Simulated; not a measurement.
# SnS (Cmcm): reference runs

How does SnS come out in PBE? The cell is run as given and disturbed.

Everything below comes from runs of the program. Logs are shortened: lines on timing, memory, paths and dates and some standing lists are left out, and cuts for length are marked.

**1. The structure**

It takes space group Cmcm (No. 63, orthorhombic). Conventional cell: a = 4.148 Å, b = 11.480 Å, c = 4.177 Å, α = 90.00°, β = 90.00°, γ = 90.00°. Sn (site symmetry m2m) is surrounded by 5 S at 2.63 to 2.96 Å. S (site symmetry m2m) is surrounded by 5 Sn at 2.63 to 2.96 Å.

Measurements of this composition are mostly on another form, of space group No. 62.

**2. Single point, PBE**

Contents of input.yaml:

```yaml
crystal:
  lattice:
    - [2.074, -5.74, 0.0]
    - [2.074, 5.74, 0.0]
    - [0.0, 0.0, 4.177]
  atoms:
    - { symbol: Sn, position: [0.12, 0.88, 0.75] }
    - { symbol: Sn, position: [0.88, 0.12, 0.25] }
    - { symbol: S, position: [0.349, 0.651, 0.75] }
    - { symbol: S, position: [0.651, 0.349, 0.25] }
hamiltonian:
  xc: pbe
  pseudopotentials: { kind: paw }
kpoints:
  mp_grid: { grid: [7, 7, 7] }
scf:
  occupations: { method: fermi_dirac, width: 0.05 }
output:
  forces: true
  stress: true
  eigenvalues: true
```

Potentials or basis: built-in PAW.

Command:

```sh
dft run input.yaml --threads 2 --pin off --max-ram 5120MiB --backend cpu --events-out ev --progress --plain --runs-dir out
```

Standard output:

```text
Warning: RAYON_NUM_THREADS=2 ignored (pool sized by the plan → 2); use --threads N
Engine: dft, x86_64-unknown-linux-gnu
Pseudopotentials: kind: paw
Pseudopotential: Sn, paw, valence charge 14, recommended cutoff 420 eV (normal), Sn.paw
Pseudopotential: S, paw, valence charge 6, recommended cutoff 420 eV (normal), S.paw
Functional definition: PBE
  parameter kappa = 0.804
  parameter beta = 0.06672455060314922
  exchange = pbe_x(kappa = kappa, mu = beta*pi^2/3)
  correlation = pbe_c(beta = beta)
Crystal: 4 atoms, lattice volume = 99.452 Å³
Basis set: ecut = 420 eV, 1941 PW (Γ), exchange–correlation on 90×90×60 points (8 copies of the dense FFT grid, shifted against one another)
Bands: 24, of which v1, the nominal top of the filled ones, is band 20 counted from 1 (19 counted from 0)
Symmetry: 8 space group operations
Space group: Cmcm (ITA 63), of the structure as read, at distance tolerance 4.6e-5 Å
k-points: 64 of 343
Non-local potential: Sn, projectors of the file, l = 0: 2, l = 1: 2, l = 2: 2, l = 3: 2
Non-local potential: S, projectors of the file, l = 0: 2, l = 1: 2, l = 2: 2
PAW form: soft (Blöchl's): semilocal exchange-correlation on the pseudo side does not see the compensation charge
PAW one-centre angular grid: Sn, 590 points (default); XC on 64 Gauss nodes
PAW one-centre angular grid: S, 110 points (default); XC on 64 Gauss nodes
Initial density: superposition of atomic densities (neutral atoms: chi_scale 0, normalization atom), corrected by the library's trained network
Initial wavefunctions: pseudopotential atomic-orbital guess
Functional: x = pbe(κ = 0.804, μ = 0.2195149727645171), c = pbe(β = 0.06672455060314922)
SCF iter   1: F=—  HF=-13854.258001 eV  |F-HF|=—  |Δ(HF+E_count)|=         —  Δρ=1.41e-3  dr2=1.90e-3  ethr=1.77e-3  ⟨swp⟩=6.6  Hψ=7472  notcnv=0
preconditioner: auto → Resta (q_TF=auto, 2.344 Å⁻¹)  ε∞=3.2  [insulator: Δε(μ)=0.853 eV  Ē_g=16.039 eV  σ=0.050 eV  W_gap=1.00  n_scr=26 (ndim 8)  ℏωp=23.5 eV  f_vac=0.000  D(μ)=0.00/eV (n_scr^D=0)  ε∞_Penn≈3.2]
SCF iter   2: F=—  HF=-13854.257026 eV  |F-HF|=—  |Δ(HF+E_count)|=   9.76e-4  Δρ=7.37e-4  dr2=3.85e-4  ethr=4.75e-6  ⟨swp⟩=2.0  Hψ=3364  notcnv=0
SCF iter   3: F=—  HF=-13854.257279 eV  |F-HF|=—  |Δ(HF+E_count)|=   2.53e-4  Δρ=3.13e-4  dr2=6.93e-5  ethr=9.61e-7  ⟨swp⟩=2.0  Hψ=2813  notcnv=0
SCF iter   4: F=—  HF=-13854.257255 eV  |F-HF|=—  |Δ(HF+E_count)|=   2.40e-5  Δρ=8.09e-5  dr2=5.54e-6  ethr=1.73e-7  ⟨swp⟩=2.0  Hψ=2047  notcnv=0
SCF iter   5: F=—  HF=-13854.257257 eV  |F-HF|=—  |Δ(HF+E_count)|=   2.04e-6  Δρ=1.36e-5  dr2=2.61e-7  ethr=1.38e-8  ⟨swp⟩=2.0  Hψ=2816  notcnv=0
SCF iter   6: F=-13854.257257 eV  HF=-13854.257257 eV  |F-HF|=1.80e-8  |Δ(HF+E_count)|=   9.67e-8  Δρ=4.74e-6  dr2=1.95e-8  ethr=2.50e-10  ⟨swp⟩=6.9  Hψ=7058  notcnv=0
SCF 1 converged in 6 iterations: F = -13854.257257 eV  dr2 = 1.95e-8
SCF converged after 6 iterations
Free energy (F): -13854.257257 eV
Harris-Foulkes:  -13854.257257 eV  (|F-HF|=1.80e-8)
Internal energy: -13854.257252 eV  (E = F + TS)
E sigma→0 (E₀):  -13854.257255 eV
Entropy (-TS):   -0.000005 eV (-0.001 meV/atom)
Fermi energy:    8.239757 eV
--- Per-component energies (eV) ---
  E_band       = -215.696330
  E_kinetic    = 580.935530
  E_local      = -2169.598291  (includes V_loc(G=0)·N_el)
  E_nonlocal   = -8.594762
  E_hartree    = 1229.206752
  E_xc         = -959.562838
  E_vxc        = -366.434922  (∫ρ·V_xc dr)
  E_paw        = -9467.082062  (= ΣΔE_a)
  E_vpaw       = -710.417135  (= ΣTr[D̂ρ^β])
  E_aug_tail   = 0.000002  (compensation charges beyond the density's cutoff)
  E_ewald      = -3059.561584
  E_smearing   = -0.000005  (= −TS)
  E_closure    = 0.000000  (closes the sum)
  Σ components = -13854.257257   (vs F -13854.257257, Δ=0.00e0)
--- Forces (eV/Å), atoms counted from 1 ---
  atom   1  Sn     0.00000000    -0.42696694     0.00000000
  atom   2  Sn     0.00000000     0.42696694     0.00000000
  atom   3  S      0.00000000     0.03554202     0.00000000
  atom   4  S      0.00000000    -0.03554202     0.00000000
  max |Σ_I F_I| component: 6.25e-17 eV/Å
--- Stress (GPa, compression-positive) ---
       -1.879540       0.000000       0.000000
        0.000000      -0.332043       0.000000
        0.000000       0.000000      -1.875822
  P = ⅓ Tr σ = -1.3625 GPa (-13.625 kbar)
--- Band table (eV; the first three rows and the last of 64) ---
  k-point 0: bands = ["-13.4861", "-13.4840", "-13.4629", "-13.4577", "-13.4574", "-13.4377", "-13.4171", "-13.4118", "-13.4094", "-13.3719", "-5.5648", "-3.8867", "2.0055", "2.2532", "3.4065", "4.3910", "4.8214", "5.6608", "6.1335", "7.2955", "11.6947", "11.7434", "11.9152", "12.2265"]
  k-point 1: bands = ["-13.4844", "-13.4809", "-13.4648", "-13.4600", "-13.4576", "-13.4328", "-13.4157", "-13.4128", "-13.4089", "-13.3754", "-5.4564", "-3.9029", "1.6139", "2.1880", "3.2612", "4.7191", "4.9593", "5.7729", "6.3719", "7.1579", "11.1424", "11.2091", "11.8988", "12.2163"]
  k-point 2: bands = ["-13.4804", "-13.4764", "-13.4688", "-13.4655", "-13.4518", "-13.4217", "-13.4169", "-13.4128", "-13.4082", "-13.3843", "-5.1509", "-4.0044", "1.0331", "1.7367", "3.3971", "5.0520", "5.3420", "6.0323", "6.8919", "6.9666", "10.1183", "10.2608", "10.4170", "11.3246"]
  k-point 63: bands = ["-13.4781", "-13.4736", "-13.4694", "-13.4662", "-13.4453", "-13.4381", "-13.4156", "-13.4088", "-13.3951", "-13.3896", "-4.5972", "-4.3010", "0.1638", "0.6348", "5.6337", "5.6985", "6.0736", "6.1611", "6.7167", "7.2358", "9.1638", "10.0782", "10.2418", "10.6944"]
```

Wall time 9.4 s (2 threads of Intel Xeon at 2.70GHz, shared host); peak memory 0.47 GiB.

Results:

```yaml
Free_energy: -13854.2573 eV
Pressure: -1.4 GPa
Largest_force: 0.427 eV/Å
Band_gap_on_the_k_mesh: 0.85 eV, indirect (least direct gap 0.98 eV)
```

Forces on the atoms (eV/Å):
```
Sn   0.000 -0.427  0.000
Sn   0.000  0.427  0.000
S    0.000  0.036  0.000
S    0.000 -0.036  0.000
```

Caveat: odd divisions of the mesh miss points on the zone boundary, where band edges often lie, so the gap on the mesh can be too wide; spin-orbit coupling is left out, which moves the levels of the heavy elements; the cell was measured hot, at 905 K. A k mesh can miss the band edges.

**3. Single point, PBE (atoms moved at random, drawn with an rms of 0.05 Å)**

Contents of input.yaml:

```yaml
crystal:
  lattice:
    - [2.074, -5.74, 0.0]
    - [2.074, 5.74, 0.0]
    - [0.0, 0.0, 4.177]
  atoms:
    - { symbol: Sn, position: [0.128281, 0.885254, 0.749437] }
    - { symbol: Sn, position: [0.874071, 0.110071, 0.255075] }
    - { symbol: S, position: [0.353871, 0.65966, 0.749282] }
    - { symbol: S, position: [0.652317, 0.353976, 0.251483] }
hamiltonian:
  xc: pbe
  pseudopotentials: { kind: paw }
kpoints:
  mp_grid: { grid: [7, 7, 7] }
scf:
  occupations: { method: fermi_dirac, width: 0.05 }
output:
  forces: true
  stress: true
  eigenvalues: true
```

Potentials or basis: built-in PAW.

Command:

```sh
dft run input.yaml --threads 2 --pin off --max-ram 5120MiB --backend cpu --events-out ev --progress --plain --runs-dir out
```

Standard output:

```text
Warning: RAYON_NUM_THREADS=2 ignored (pool sized by the plan → 2); use --threads N
Engine: dft, x86_64-unknown-linux-gnu
Pseudopotentials: kind: paw
Pseudopotential: Sn, paw, valence charge 14, recommended cutoff 420 eV (normal), Sn.paw
Pseudopotential: S, paw, valence charge 6, recommended cutoff 420 eV (normal), S.paw
Functional definition: PBE
  parameter kappa = 0.804
  parameter beta = 0.06672455060314922
  exchange = pbe_x(kappa = kappa, mu = beta*pi^2/3)
  correlation = pbe_c(beta = beta)
Crystal: 4 atoms, lattice volume = 99.452 Å³
Basis set: ecut = 420 eV, 1941 PW (Γ), exchange–correlation on 90×90×60 points (8 copies of the dense FFT grid, shifted against one another)
Bands: 24, of which v1, the nominal top of the filled ones, is band 20 counted from 1 (19 counted from 0)
Symmetry: 1 space group operations
Space group: P1 (ITA 1), of the structure as read, at distance tolerance 4.6e-5 Å
k-points: 172 of 343 (time reversal used)
Non-local potential: Sn, projectors of the file, l = 0: 2, l = 1: 2, l = 2: 2, l = 3: 2
Non-local potential: S, projectors of the file, l = 0: 2, l = 1: 2, l = 2: 2
PAW form: soft (Blöchl's): semilocal exchange-correlation on the pseudo side does not see the compensation charge
PAW one-centre angular grid: Sn, 590 points (default); XC on 64 Gauss nodes
PAW one-centre angular grid: S, 110 points (default); XC on 64 Gauss nodes
Initial density: superposition of atomic densities (neutral atoms: chi_scale 0, normalization atom), corrected by the library's trained network
Initial wavefunctions: pseudopotential atomic-orbital guess
Functional: x = pbe(κ = 0.804, μ = 0.2195149727645171), c = pbe(β = 0.06672455060314922)
SCF iter   1: F=—  HF=-13854.250710 eV  |F-HF|=—  |Δ(HF+E_count)|=         —  Δρ=1.42e-3  dr2=1.95e-3  ethr=1.77e-3  ⟨swp⟩=6.5  Hψ=20095  notcnv=0
preconditioner: auto → Resta (q_TF=auto, 2.344 Å⁻¹)  ε∞=3.2  [insulator: Δε(μ)=0.846 eV  Ē_g=16.037 eV  σ=0.050 eV  W_gap=1.00  n_scr=26 (ndim 8)  ℏωp=23.5 eV  f_vac=0.000  D(μ)=0.00/eV (n_scr^D=0)  ε∞_Penn≈3.2]
SCF iter   2: F=—  HF=-13854.249703 eV  |F-HF|=—  |Δ(HF+E_count)|=   1.01e-3  Δρ=7.41e-4  dr2=3.90e-4  ethr=4.87e-6  ⟨swp⟩=2.0  Hψ=9022  notcnv=0
SCF iter   3: F=—  HF=-13854.249959 eV  |F-HF|=—  |Δ(HF+E_count)|=   2.56e-4  Δρ=3.14e-4  dr2=7.00e-5  ethr=9.75e-7  ⟨swp⟩=2.0  Hψ=7566  notcnv=0
SCF iter   4: F=—  HF=-13854.249931 eV  |F-HF|=—  |Δ(HF+E_count)|=   2.79e-5  Δρ=7.98e-5  dr2=5.40e-6  ethr=1.75e-7  ⟨swp⟩=2.0  Hψ=5504  notcnv=0
SCF iter   5: F=—  HF=-13854.249933 eV  |F-HF|=—  |Δ(HF+E_count)|=   2.18e-6  Δρ=1.38e-5  dr2=2.70e-7  ethr=1.35e-8  ⟨swp⟩=2.0  Hψ=7568  notcnv=0
SCF iter   6: F=-13854.249933 eV  HF=-13854.249933 eV  |F-HF|=1.72e-8  |Δ(HF+E_count)|=   1.04e-7  Δρ=4.93e-6  dr2=2.24e-8  ethr=2.50e-10  ⟨swp⟩=6.8  Hψ=19024  notcnv=0
SCF 1 converged in 6 iterations: F = -13854.249933 eV  dr2 = 2.24e-8
SCF converged after 6 iterations
Free energy (F): -13854.249933 eV
Harris-Foulkes:  -13854.249933 eV  (|F-HF|=1.72e-8)
Internal energy: -13854.249928 eV  (E = F + TS)
E sigma→0 (E₀):  -13854.249931 eV
Entropy (-TS):   -0.000005 eV (-0.001 meV/atom)
Fermi energy:    8.240266 eV
--- Per-component energies (eV) ---
  E_band       = -215.740890
  E_kinetic    = 580.952590
  E_local      = -2169.968451  (includes V_loc(G=0)·N_el)
  E_nonlocal   = -8.588542
  E_hartree    = 1229.372660
  E_xc         = -959.559925
  E_vxc        = -366.433107  (∫ρ·V_xc dr)
  E_paw        = -9467.102131  (= ΣΔE_a)
  E_vpaw       = -710.448885  (= ΣTr[D̂ρ^β])
  E_aug_tail   = 0.000002  (compensation charges beyond the density's cutoff)
  E_ewald      = -3059.356131
  E_smearing   = -0.000005  (= −TS)
  E_closure    = 0.000000  (closes the sum)
  Σ components = -13854.249933   (vs F -13854.249933, Δ=0.00e0)
--- Forces (eV/Å), atoms counted from 1 ---
  atom   1  Sn     0.01403730    -0.27449515     0.00850054
  atom   2  Sn    -0.03648966     0.56563462     0.00643571
  atom   3  S      0.01040114    -0.12325609    -0.00132995
  atom   4  S      0.01205217    -0.16788742    -0.01360611
  max |Σ_I F_I| component: 4.04e-6 eV/Å
--- Stress (GPa, compression-positive) ---
       -1.859754      -0.024875      -0.018634
       -0.024875      -0.286937      -0.058622
       -0.018634      -0.058622      -1.877758
  P = ⅓ Tr σ = -1.3415 GPa (-13.415 kbar)
--- Band table (eV; the first three rows and the last of 172) ---
  k-point 0: bands = ["-13.5202", "-13.4978", "-13.4768", "-13.4741", "-13.4553", "-13.4384", "-13.4250", "-13.3917", "-13.3748", "-13.3581", "-5.5671", "-3.8864", "1.9652", "2.2783", "3.4202", "4.3902", "4.8275", "5.6631", "6.1330", "7.2948", "11.5718", "11.8142", "11.9293", "12.2137"]
  k-point 1: bands = ["-13.5180", "-13.4995", "-13.4757", "-13.4723", "-13.4563", "-13.4364", "-13.4252", "-13.3908", "-13.3744", "-13.3610", "-5.4588", "-3.9022", "1.6020", "2.1859", "3.2694", "4.7209", "4.9655", "5.7746", "6.3688", "7.1574", "11.1003", "11.2295", "11.8927", "12.2073"]
  k-point 2: bands = ["-13.5137", "-13.5033", "-13.4739", "-13.4665", "-13.4585", "-13.4320", "-13.4254", "-13.3882", "-13.3736", "-13.3683", "-5.1541", "-4.0023", "1.0297", "1.7336", "3.3943", "5.0535", "5.3457", "6.0319", "6.8661", "6.9862", "10.1137", "10.2627", "10.4270", "11.3332"]
  k-point 171: bands = ["-13.5099", "-13.5055", "-13.4712", "-13.4683", "-13.4588", "-13.4322", "-13.4275", "-13.3860", "-13.3766", "-13.3642", "-4.9446", "-4.0732", "0.2882", "1.9341", "4.1231", "4.7994", "5.2951", "6.1587", "6.7964", "7.2214", "9.5375", "10.1914", "10.4099", "11.3584"]
```

It took 19 s on 2 threads of Intel Xeon at 2.70GHz, shared host; peak memory 0.61 GiB.

What came out:

* Free energy: -13854.2499 eV
* Pressure: -1.3 GPa
* Largest force: 0.567 eV/Å
* Band gap on the k mesh: 0.85 eV, indirect (least direct gap 0.97 eV)

Forces on the atoms (eV/Å):
```
Sn   0.014 -0.274  0.009
Sn  -0.036  0.566  0.006
S    0.010 -0.123 -0.001
S    0.012 -0.168 -0.014
```

Caveat: odd divisions of the mesh miss points on the zone boundary, where band edges often lie, so the gap on the mesh can be too wide; spin-orbit coupling is left out, which moves the levels of the heavy elements; the cell was measured hot, at 905 K. A k mesh can miss the band edges.
